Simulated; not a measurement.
**Band structure of GdNi$_{5}$**

```xyz
6
Lattice="4.9000 0.0000 0.0000 -2.4500 4.2435 0.0000 0.0000 0.0000 3.9700" Properties=species:S:1:pos:R:3 pbc="T T T"
Gd    0.0000    0.0000    0.0000
Ni    2.4500    0.0000    1.9850
Ni    1.2250    2.1218    1.9850
Ni   -1.2250    2.1218    1.9850
Ni    0.0000    2.8290    0.0000
Ni    2.4500    1.4145    0.0000
```

Atom numbers follow the list: Gd1, Ni2, Ni3, Ni4, Ni5, Ni6.

The cell is COD entry 1522365, as deposited and not checked against the literature; nothing was relaxed.

Semilocal functionals without a Hubbard term describe localised f shells poorly; where the shell is localised, the real material differs.

The magnetic state is the one reached from the start moments; no search over orders was made, so it needn't be the ground state.

No spin–orbit coupling, which matters for the heavy atoms here.

Theory: DFT, PBE, all-electron LAPW, scalar-relativistic.

The runs use a Γ-centred 7×7×7 k mesh, Fermi–Dirac smearing of 0.05 eV, basis error target 0.5 meV/atom, spin-polarised from start moments Gd1 7, Ni2 1.5, Ni3 1.5, Ni4 1.5, Ni5 1.5, Ni6 1.5 μB, ending with a cell moment of 8.49 μB.

Points in fractions of the reciprocal vectors of this cell: Γ (0, 0, 0), M (0.5, 0, 0), K (0.333, 0.333, 0), A (0, 0, 0.5), L (0.5, 0, 0.5), H (0.333, 0.333, 0.5). The path joins them by straight lines in the order Γ–M–K–Γ–A–L–H–A–L; legs that retrace an earlier one aren't tabulated. Energies are in eV from the Fermi level.

List the spin-down levels at K between -14 and 8 eV.

-5.45 (×2), -3.49, -3.13 (×2), -2.75, -2.61, -2.53 (×2), -2.17, -2.04 (×2), -1.99, -1.90 (×2), -1.15 (×2), -1.13, -0.88 (×2), -0.76, -0.68 (×2), -0.60, -0.38 (×2), -0.14, 0.38, 1.39 (×2), 1.43 (×3), 1.47, 1.48, 2.25, 3.26 (×2), 3.40 (×2), 7.85 (×2).

List the spin-down levels at L between -14 and 8 eV.

-4.87, -4.06, -3.49, -3.44, -3.40, -3.04, -2.61, -2.49, -2.11, -2.10, -2.06, -2.00, -1.94, -1.93, -1.86, -1.59, -1.58, -1.36, -0.96, -0.67, -0.64, -0.62, -0.54, -0.30, -0.20, -0.09, 0.16, 0.37, 0.58, 1.26, 1.34, 1.41, 1.45, 1.46, 1.49, 1.50, 2.33, 2.88, 3.00, 4.36, 4.47, 6.35, 6.50.

List the spin-down levels at Γ between -14 and 8 eV.

-7.82, -4.10, -3.24 (×2), -3.11, -2.92 (×2), -2.83, -2.53 (×2), -2.52, -1.78 (×2), -1.32 (×2), -1.12, -1.00 (×2), -0.72 (×2), -0.67, -0.47 (×2), 0.38 (×2), 0.45, 0.60, 0.88, 1.18 (×2), 1.43, 1.45 (×2), 1.71 (×2), 2.15 (×2), 2.49, 3.15 (×2), 5.10 (×2).

What is the band gap?

none: bands cross the Fermi level, a metal.

Time and hardware: the run behind this (6 atoms in its input) needed 3.5 min of wall time on 2 threads (processor not recorded). The program was a development build.
